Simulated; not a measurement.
# NbCo2 (Fd-3m): a series of runs

One crystal, NbCo2, is run at these levels: PBEsol; tasks: single point.

Program: an electronic-structure code. These are calculated values, not measurements. Logs are shortened: lines on timing, memory, paths and dates and some standing lists are left out, and cuts for length are marked.

### 1 The crystal as given

It takes space group Fd-3m (No. 227, cubic). The conventional cell has a = 6.774 Å, b = 6.774 Å, c = 6.774 Å, α = 90.00°, β = 90.00°, γ = 90.00°. Nb (site symmetry -43m) has 12 Co at 2.81 Å and 4 Nb at 2.93 Å as nearest neighbours. Co (site symmetry -3m) has 6 Co at 2.39 Å as nearest neighbours.

### 2 Single point, PBEsol, collinear spin, ferromagnetic start

input.yaml

```yaml
crystal:
  lattice:
    - [0.0, 3.387, 3.387]
    - [3.387, 0.0, 3.387]
    - [3.387, 3.387, 0.0]
  atoms:
    - { symbol: Nb, position: [0.75, 0.75, 0.75] }
    - { symbol: Nb, position: [0.5, 0.5, 0.5] }
    - { symbol: Co, position: [0.125, 0.625, 0.125], spin: 1.5 }
    - { symbol: Co, position: [0.125, 0.125, 0.625], spin: 1.5 }
    - { symbol: Co, position: [0.625, 0.125, 0.125], spin: 1.5 }
    - { symbol: Co, position: [0.125, 0.125, 0.125], spin: 1.5 }
hamiltonian:
  xc: pbesol
  pseudopotentials: { kind: paw }
magnetization:
  spin_polarized: true
  initial_magnetization: 6.0
  spin_locking: { lock_magnetization: hard }
kpoints:
  mp_grid: { grid: [6, 6, 6] }
scf:
  occupations: { method: fermi_dirac, width: 0.05 }
  lower_state_search: "off"
output:
  forces: true
  stress: true
  eigenvalues: true
```

Potentials or basis: built-in PAW.

Run with:

```sh
$ dft run input.yaml --threads 2 --pin off --max-ram 5632MiB --backend cpu --events-out ev --progress --plain --runs-dir out
```

The log of the run:

```text
Warning: output.stress: scf.convergence.dr2_threshold = 1e-7 eV (the SCF's general default) is looser than the 6e-10 eV advised for a printed stress (1e-10 eV for each atom of the cell: 6). What an SCF threshold leaves in a stress goes as its square root, and in the free energy as the threshold itself, and one threshold admits the most on a small cell: of the crystals measured, under no hybrid functional and no lock of the moments, on runs that ended without the residual-converged pass, on stresses that held no estimate of that error, the worst erred by over 100 MPa in a component at 1e-7 eV an atom and by under 5 at 1e-10. Set scf.convergence.dr2_threshold to 6e-10 eV or tighter. The threshold is an SCF's pass mark: one that does not reach it within its budget of iterations ends unconverged, or closes short of it on a stop that the run arms, and scf.convergence.dr2_threshold's page says what that costs each kind of run
Warning: RAYON_NUM_THREADS=2 ignored (pool sized by the plan → 2); use --threads N
Engine: dft, x86_64-unknown-linux-gnu
Pseudopotentials: kind: paw
Pseudopotential: Nb, paw, valence charge 13, recommended cutoff 420 eV (normal), Nb.paw
Pseudopotential: Co, paw, valence charge 17, recommended cutoff 420 eV (normal), Co.paw
Functional definition: PBEsol
  exchange = pbesol_x
  correlation = pbesol_c
Crystal: 6 atoms, lattice volume = 77.710 Å³
Basis set: ecut = 420 eV, 1471 PW (Γ), exchange–correlation on 72×72×72 points (8 copies of the dense FFT grid, shifted against one another)
Bands: 60, of which v1, the nominal top of the filled ones, is band 47 counted from 1 (46 counted from 0)
Symmetry: 48 space group operations
Space group: Fd-3m (ITA 227), of the structure as read, at distance tolerance 4.3e-5 Å
Magnetic group: BNS 227.128 (UNI 1630), of the structure as read, at distance tolerance 4.3e-5 Å
k-points: 16 of 216
Non-local potential: Nb, projectors of the file, l = 0: 3, l = 1: 2, l = 2: 2, l = 3: 1
Non-local potential: Co, projectors of the file, l = 0: 3, l = 1: 2, l = 2: 3, l = 3: 1
PAW form: soft (Blöchl's): semilocal exchange-correlation on the pseudo side does not see the compensation charge
PAW frozen core: Nb, regenerated for the run's functional, and the local potential with it (the file was generated under x = pbe(κ = 0.804, μ = 0.2195149727645171), c = pbe(β = 0.06672455060314922))
PAW frozen core: Co, regenerated for the run's functional, and the local potential with it (the file was generated under x = pbe(κ = 0.804, μ = 0.2195149727645171), c = pbe(β = 0.06672455060314922))
PAW one-centre angular grid: Nb, 590 points (default); XC on 64 Gauss nodes
PAW one-centre angular grid: Co, 590 points (default); XC on 64 Gauss nodes
Initial density: superposition of atomic densities (chi_scale 0.1, normalization cell)
Starting moments: Σ|m| = 6 μB on 4 of 6 sites
Initial wavefunctions: pseudopotential atomic-orbital guess
Functional: x = pbesol(κ = 0.804, μ = 0.12345679012345678), c = pbesol(β = 0.046)
SCF iter   1: F=—  HF=-29370.978940 eV  |F-HF|=—  |Δ(HF+E_count)|=         —  Δρ=1.11e-1 (↑7.77e-2 ↓1.11e-1)  dr2=5.55e1  dr2_m=3.41e-1  M=6.000 μB ∫|m|=6.000 μB  β_m=0.30  ethr=3.10e-3  ⟨swp⟩=5.2  Hψ=5586  notcnv=0  defer=4
preconditioner: auto → Kerker (q_TF=auto, 2.816 Å⁻¹)  [metal: Δε(μ)=0.051 eV  Ē_g=11.566 eV  σ=0.050 eV  W_gap=0.24  n_scr=26 (ndim 8)  ℏωp=32.1 eV  f_vac=0.000  D(μ)=7.24/eV (n_scr^D=88)]
spin=Collinear: Kerker preconditioning applied to the charge; magnetization (m = ρ↑ − ρ↓) channel mixes plain (no charge-response kernel on spin).
SCF iter   2: F=—  HF=-29366.295621 eV  |F-HF|=—  |Δ(HF+E_count)|=    4.68e0  Δρ=7.42e-2 (↑5.93e-2 ↓7.42e-2)  dr2=9.44e0  dr2_m=9.74e-2  M=6.000 μB ∫|m|=6.019 μB  β_m=0.29  ethr=3.10e-3  ⟨swp⟩=3.1  Hψ=3519  notcnv=0  defer=105
SCF iter   3: F=—  HF=-29364.785444 eV  |F-HF|=—  |Δ(HF+E_count)|=    1.51e0  Δρ=3.60e-2 (↑2.42e-2 ↓3.60e-2)  dr2=6.94e0  dr2_m=5.09e-2  M=6.000 μB ∫|m|=6.017 μB  β_m=0.35  ethr=3.10e-3  ⟨swp⟩=2.2  Hψ=3184  notcnv=0  defer=76
SCF iter   4: F=—  HF=-29363.678385 eV  |F-HF|=—  |Δ(HF+E_count)|=    1.11e0  Δρ=3.60e-2 (↑1.84e-2 ↓3.60e-2)  dr2=2.09e0  dr2_m=8.05e-2  M=6.000 μB ∫|m|=6.096 μB  β_m=0.69  ethr=3.10e-3  ⟨swp⟩=2.9  Hψ=3361  notcnv=0  defer=62
SCF iter   5: F=—  HF=-29363.775573 eV  |F-HF|=—  |Δ(HF+E_count)|=   9.72e-2  Δρ=2.44e-2 (↑1.54e-2 ↓2.44e-2)  dr2=2.14e0  dr2_m=2.40e-2  M=6.000 μB ∫|m|=6.061 μB  β_m=0.60  ethr=2.23e-3  ⟨swp⟩=2.1  Hψ=2560  notcnv=0  defer=60
SCF iter   6: F=—  HF=-29363.699396 eV  |F-HF|=—  |Δ(HF+E_count)|=   7.62e-2  Δρ=2.04e-2 (↑1.32e-2 ↓2.04e-2)  dr2=1.35e0  dr2_m=1.55e-2  M=6.000 μB ∫|m|=6.079 μB  β_m=0.80  ethr=2.23e-3  ⟨swp⟩=1.1  Hψ=1931  notcnv=0  defer=54
SCF iter   7: F=—  HF=-29363.606584 eV  |F-HF|=—  |Δ(HF+E_count)|=   9.28e-2  Δρ=5.99e-3 (↑4.46e-3 ↓5.99e-3)  dr2=1.40e-1  dr2_m=1.21e-3  M=6.000 μB ∫|m|=6.123 μB  β_m=0.79  ethr=1.44e-3  ⟨swp⟩=2.0  Hψ=2127  notcnv=0  defer=54
SCF iter   8: F=—  HF=-29363.596525 eV  |F-HF|=—  |Δ(HF+E_count)|=   1.01e-2  Δρ=7.65e-4 (↑2.29e-4 ↓7.65e-4)  dr2=2.83e-4  dr2_m=6.85e-5  M=6.000 μB ∫|m|=6.153 μB  β_m=0.89  ethr=1.49e-4  ⟨swp⟩=2.1  Hψ=2351  notcnv=0  defer=53
SCF iter   9: F=—  HF=-29363.596602 eV  |F-HF|=—  |Δ(HF+E_count)|=   7.71e-5  Δρ=2.71e-4 (↑2.71e-4 ↓2.21e-4)  dr2=2.55e-4  dr2_m=5.15e-6  M=6.000 μB ∫|m|=6.155 μB  β_m=0.92  ethr=3.01e-7  ⟨swp⟩=2.0  Hψ=2632  notcnv=0  defer=53
SCF iter  10: F=—  HF=-29363.596588 eV  |F-HF|=—  |Δ(HF+E_count)|=   1.42e-5  Δρ=1.40e-4 (↑1.31e-4 ↓1.40e-4)  dr2=7.26e-5  dr2_m=4.57e-7  M=6.000 μB ∫|m|=6.156 μB  β_m=0.92  ethr=2.71e-7  ⟨swp⟩=1.0  Hψ=1867  notcnv=0  defer=53
SCF iter  11: F=—  HF=-29363.596580 eV  |F-HF|=—  |Δ(HF+E_count)|=   8.38e-6  Δρ=1.16e-5 (↑1.16e-5 ↓1.09e-5)  dr2=4.56e-7  dr2_m=2.46e-8  M=6.000 μB ∫|m|=6.157 μB  β_m=0.96  ethr=7.72e-8  ⟨swp⟩=1.1  Hψ=1890  notcnv=0  defer=53
SCF iter  12: F=-29363.596580 eV  HF=-29363.596580 eV  |F-HF|=1.16e-8  |Δ(HF+E_count)|=   4.20e-9  Δρ=3.45e-6 (↑3.45e-6 ↓1.86e-6)  dr2=1.19e-8  dr2_m=2.22e-9  M=6.000 μB ∫|m|=6.157 μB  ethr=1.06e-10  ⟨swp⟩=10.8  Hψ=7184  notcnv=0
SCF 1 converged in 12 iterations: F = -29363.596580 eV  dr2 = 1.19e-8
SCF converged after 12 iterations
Stability checked in part: among states of this total moment the steps that led to this state did not find it unstable. No probe was made; neither looks for a lower state of another moment (fixed_total_moment; see scf.lower_state_search)
Magnetization: 6.0000 μB (50.0000 up, 44.0000 down)
Absolute magnetization: 6.1570 μB (∫|ρ↑−ρ↓|, with the PAW one-centre terms)
Spin contamination: 0.1302 ħ² per cell (⟨S²⟩ above its minimum at these occupations)
Per-site moments (μB) at R_I (Å): [(0.2941402077901203, 1.158445217008792), (0.29414020779012034, 1.158445217008792), (1.3227668071842411, 0.9879254005000199), (1.3227668071842413, 0.9879254005000199), (1.3227668071842407, 0.9879254005000199), (1.32276680718424, 0.9879254005000199)]
Free energy (F): -29363.596580 eV
Harris-Foulkes:  -29363.596580 eV  (|F-HF|=1.16e-8)
Internal energy: -29363.529192 eV  (E = F + TS)
E sigma→0 (E₀):  -29363.562886 eV
Entropy (-TS):   -0.067388 eV (-11.231 meV/atom)
Fermi energy:    18.802794 (↑ 18.954402, ↓ 18.651185) eV
--- Per-component energies (eV) ---
  E_band       = -1094.146438
  E_kinetic    = 2608.452866
  E_local      = -14116.842868  (includes V_loc(G=0)·N_el)
  E_nonlocal   = 2053.903365
  E_hartree    = 5881.690976
  E_xc         = -982.490554
  E_vxc        = -1246.367235  (∫ρ·V_xc dr)
  E_paw        = -11959.806824  (= ΣΔE_a)
  E_vpaw       = -2156.666963  (= ΣTr[D̂ρ^β])
  E_aug_tail   = 0.000302  (compensation charges beyond the density's cutoff)
  E_ewald      = -12849.567551
  E_core_change = 1.131095  (= ΣΔE_core)
  E_smearing   = -0.067388  (= −TS)
  E_closure    = 0.000000  (closes the sum)
  Σ components = -29363.596580   (vs F -29363.596580, Δ=0.00e0)
--- Forces (eV/Å), atoms counted from 1 ---
  atom   1  Nb     0.00000000     0.00000000    -0.00000000
  atom   2  Nb     0.00000000    -0.00000000     0.00000000
  atom   3  Co     0.00000000    -0.00000000    -0.00000000
  atom   4  Co     0.00000000    -0.00000000    -0.00000000
  atom   5  Co     0.00000000    -0.00000000     0.00000000
  atom   6  Co     0.00000000    -0.00000000     0.00000000
  max |Σ_I F_I| component: 1.39e-17 eV/Å
--- Stress (GPa, compression-positive) ---
       -6.598478      -0.000000      -0.000000
        0.000000      -6.598478      -0.000000
       -0.000000      -0.000000      -6.598478
  P = ⅓ Tr σ = -6.5985 GPa (-65.985 kbar)
--- Band table (eV; the first three rows and the last of 32) ---
  k-point 0 ↑: bands = ["-76.9074", "-76.8483", "-76.8483", "-76.8483", "-40.5648", "-40.3570", "-40.3570", "-40.3570", "-40.2905", "-40.2905", "-40.1535", "-40.1535", "-40.1535", "-40.1349", "-40.1349", "-40.1349", "-35.9826", "-35.8222", "-12.2264", "-12.2264", "-12.2264", "-11.8399", "-11.8399", "-11.8399", "10.5040", "13.6670", "14.1396", "14.1396", "14.1396", "15.1897", "15.1897", "15.1897", "15.3193", "15.3193", "16.4697", "16.4697", "17.0990", "17.0990", "17.0990", "17.1610", "17.1610", "17.2290", "17.2290", "17.2290", "17.6501", "17.6501", "17.6501", "18.5608", "18.5608", "18.5608", "19.1849", "19.1849", "19.1849", "19.6280", "22.0647", "22.0647", "26.1813", "26.1813", "26.1813", "26.2931"]
  k-point 1 ↑: bands = ["-76.9045", "-76.8513", "-76.8484", "-76.8484", "-40.5480", "-40.3529", "-40.3496", "-40.3496", "-40.2863", "-40.2863", "-40.1628", "-40.1628", "-40.1568", "-40.1535", "-40.1373", "-40.1373", "-35.9742", "-35.8302", "-12.2369", "-12.2369", "-12.2234", "-11.8458", "-11.8288", "-11.8288", "10.8329", "13.7650", "14.1760", "14.1760", "14.2431", "14.9689", "15.1867", "15.1867", "15.3779", "15.3779", "16.4276", "16.4276", "16.8029", "16.8217", "16.8217", "17.1696", "17.1696", "17.2154", "17.3365", "17.3365", "17.4170", "17.8195", "17.8195", "18.1891", "18.5607", "18.6636", "18.6636", "19.1572", "19.1572", "20.6639", "21.9413", "21.9413", "24.3442", "25.6465", "25.6465", "26.7815"]
  k-point 2 ↑: bands = ["-76.8974", "-76.8584", "-76.8484", "-76.8484", "-40.5109", "-40.3360", "-40.3360", "-40.3350", "-40.2687", "-40.2687", "-40.2137", "-40.1926", "-40.1926", "-40.1534", "-40.1390", "-40.1390", "-35.9539", "-35.8496", "-12.2563", "-12.2563", "-12.2231", "-11.8513", "-11.8082", "-11.8082", "11.7201", "13.7555", "14.2856", "14.2856", "14.5048", "14.6067", "15.2813", "15.2813", "15.5298", "15.5298", "16.0503", "16.1266", "16.1266", "16.3951", "16.3951", "16.5176", "17.1886", "17.2100", "17.2100", "17.3697", "17.3697", "18.2214", "18.3623", "18.3623", "18.5605", "18.5713", "18.5713", "19.3232", "19.3232", "20.9345", "21.8016", "21.8016", "22.6834", "24.4446", "24.4446", "27.4423"]
  k-point 15 ↓: bands = ["-75.3023", "-75.3023", "-75.2715", "-75.2715", "-38.8902", "-38.8902", "-38.7554", "-38.7554", "-38.7128", "-38.7128", "-38.6975", "-38.6975", "-38.6507", "-38.6507", "-38.6141", "-38.6141", "-35.7045", "-35.7045", "-12.0849", "-12.0849", "-11.8138", "-11.8138", "-11.5372", "-11.5372", "13.6352", "13.6352", "15.0121", "15.0121", "15.8142", "15.8142", "16.0720", "16.0720", "16.4235", "16.4235", "16.6245", "16.6245", "17.0362", "17.0362", "17.2620", "17.2620", "17.5300", "17.5300", "18.2939", "18.2939", "18.9571", "18.9571", "19.2725", "19.2725", "19.8484", "19.8484", "20.3672", "20.3672", "21.2911", "21.2911", "21.7854", "21.7854", "22.0067", "22.0067", "25.5710", "25.5710"]
```

Wall time 2.2 s (2 threads of AMD EPYC 9R45 (Zen 5), shared host); peak memory 0.52 GiB.

Results:

```
Free energy     : -29363.5966 eV
Pressure        : -6.6 GPa
Net moment      : 6.00 μB per cell
Absolute moment : 6.16 μB per cell
Site moments    : Nb +0.29; Co +1.32 μB
```

Caveat: the total moment is fixed, so each spin has its own Fermi level; the PAW data sets come from PBE, with cores solved anew for the run's functional, which leaves a small shift of forces and pressure; the thresholds are loose for stress.

### 3 Single point, PBEsol, collinear spin, ferromagnetic start

input.yaml

```yaml
crystal:
  lattice:
    - [0.0, 3.387, 3.387]
    - [3.387, 0.0, 3.387]
    - [3.387, 3.387, 0.0]
  atoms:
    - { symbol: Nb, position: [0.75, 0.75, 0.75] }
    - { symbol: Nb, position: [0.5, 0.5, 0.5] }
    - { symbol: Co, position: [0.125, 0.625, 0.125], spin: 2.0 }
    - { symbol: Co, position: [0.125, 0.125, 0.625], spin: 2.0 }
    - { symbol: Co, position: [0.625, 0.125, 0.125], spin: 2.0 }
    - { symbol: Co, position: [0.125, 0.125, 0.125], spin: 2.0 }
hamiltonian:
  xc: pbesol
  pseudopotentials: { kind: paw }
magnetization:
  spin_polarized: true
  initial_magnetization: 8.0
  spin_locking: { lock_magnetization: hard }
kpoints:
  mp_grid: { grid: [6, 6, 6] }
scf:
  occupations: { method: fermi_dirac, width: 0.05 }
  lower_state_search: "off"
output:
  forces: true
  stress: true
  eigenvalues: true
```

Potentials or basis: built-in PAW.

Run with:

```sh
$ dft run input.yaml --threads 2 --pin off --max-ram 5632MiB --backend cpu --events-out ev --progress --plain --runs-dir out
```

Run time: 2.4 s. Hardware: 2 threads of AMD EPYC 9R45 (Zen 5), shared host; peak memory 0.52 GiB.

It converged, with:

- Free energy: -29363.1433 eV
- Pressure: -2.3 GPa
- Net moment: 8.00 μB per cell
- Absolute moment: 8.11 μB per cell
- Site moments: Nb +0.54; Co +1.64 μB

Caveat: the total moment is fixed, so each spin has its own Fermi level; the PAW data sets come from PBE, with cores solved anew for the run's functional, which leaves a small shift of forces and pressure; the thresholds are loose for stress.

### 4 Single point, PBEsol, collinear spin, ferromagnetic start

input.yaml

```yaml
crystal:
  lattice:
    - [0.0, 3.387, 3.387]
    - [3.387, 0.0, 3.387]
    - [3.387, 3.387, 0.0]
  atoms:
    - { symbol: Nb, position: [0.75, 0.75, 0.75] }
    - { symbol: Nb, position: [0.5, 0.5, 0.5] }
    - { symbol: Co, position: [0.125, 0.625, 0.125], spin: 2.5 }
    - { symbol: Co, position: [0.125, 0.125, 0.625], spin: 2.5 }
    - { symbol: Co, position: [0.625, 0.125, 0.125], spin: 2.5 }
    - { symbol: Co, position: [0.125, 0.125, 0.125], spin: 2.5 }
hamiltonian:
  xc: pbesol
  pseudopotentials: { kind: paw }
magnetization:
  spin_polarized: true
  initial_magnetization: 10.0
  spin_locking: { lock_magnetization: hard }
kpoints:
  mp_grid: { grid: [6, 6, 6] }
scf:
  occupations: { method: fermi_dirac, width: 0.05 }
  lower_state_search: "off"
output:
  forces: true
  stress: true
  eigenvalues: true
```

Run with:

```sh
$ dft run input.yaml --threads 2 --pin off --max-ram 5632MiB --backend cpu --events-out ev --progress --plain --runs-dir out
```

Run time: 2.4 s. Hardware: 2 threads of AMD EPYC 9R45 (Zen 5), shared host; peak memory 0.53 GiB.

The run converged. Its results:

| Quantity | Value |
| --- | --- |
| Free energy | -29362.3687 eV |
| Pressure | 3.1 GPa |
| Net moment | 10.00 μB per cell |
| Absolute moment | 10.07 μB per cell |
| Site moments | Nb +0.80; Co +1.93 μB |

Caveat: the total moment is fixed, so each spin has its own Fermi level; the PAW data sets come from PBE, with cores solved anew for the run's functional, which leaves a small shift of forces and pressure; the thresholds are loose for stress.

(Part 1 of 2 ends here.)
